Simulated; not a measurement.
The system is Ga2O3.

```
Ga O
1.0
     2.58793    1.46547    4.36517
    -2.35919    1.54186    4.21337
     0.18053   -3.38036    4.40910
Ga O
4 6
Direct
  0.32497 0.37031 0.35198
  0.14725 0.14440 0.13974
  0.64084 0.65814 0.63337
  0.84656 0.85934 0.85638
  0.55723 0.95958 0.24782
  0.24925 0.55421 0.94763
  0.95847 0.24755 0.54997
  0.44957 0.04090 0.75391
  0.74629 0.43623 0.08054
  0.07956 0.72935 0.43867
```

```yaml
Program: an electronic-structure code
Task: relaxation of cell and atoms
Functional: BLYP
Dispersion: D3(BJ)
Potentials_or_basis: built-in PAW
Cutoff: "420 eV (not typed: the program's choice for these potentials)"
k_mesh: 7 × 7 × 6
Occupations: fermi-dirac, width 0.05 eV
Spin: no spin polarisation
```

At the start: volume 10.44 Å³/atom.

Q: Where does the relaxation end?

A: It ends after 11 steps and the volume is 9.97 Å³/atom (-4.5 %); space group R-3c (No. 167, to 0.05 Å).

Step by step:
```
step  energy change (eV)  largest force (eV/Å)  volume (Å³)
   1              0.0000                4.9637       104.41
   2             -1.1910                3.0022       103.28
   3             -1.9610                0.3671       100.61
   4             -1.9898                0.1037        99.53
   5             -1.9917                0.0078        99.57
   6             -2.0094                0.0097        99.57
   7             -2.0110                0.0024        99.70
   8             -2.0111                0.0006        99.70
   9             -2.0119                0.0005        99.70
  10             -2.0119                0.0001        99.71
  11             -2.0119                0.0001        99.71
```

Final structure:
```
Ga O
1.0
     2.52332    1.45645    4.52170
    -2.52267    1.45651    4.52175
     0.00039   -2.91352    4.52157
Ga O
4 6
Direct
  0.35649 0.35647 0.35648
  0.14351 0.14352 0.14352
  0.64351 0.64353 0.64352
  0.85649 0.85647 0.85648
  0.55378 0.94622 0.25000
  0.25000 0.55378 0.94622
  0.94622 0.25000 0.55378
  0.44622 0.05378 0.75000
  0.75000 0.44622 0.05378
  0.05378 0.75000 0.44622
```

Caveat: the plane-wave basis is chosen anew once the cell has moved, so the energies of steps on either side of that aren't comparable; the pressure holds a Pulay correction of +1.0 GPa for the finite cutoff; the PAW data sets come from PBE, with cores solved anew for the run's functional, which leaves a small shift of forces and pressure.

Cost: the BLYP+D3(BJ) cell relaxation behind this (10 atoms in its input) took 6.4 min of wall time on 4 threads of Arm Neoverse V1, with a peak memory of 0.89 GiB. Command: `dft run input.yaml --threads 4 --pin off --max-ram 11264MiB --backend cpu --events-out ev --progress --plain --runs-dir out`. The host was shared, so the time is rough. The program was a development build.
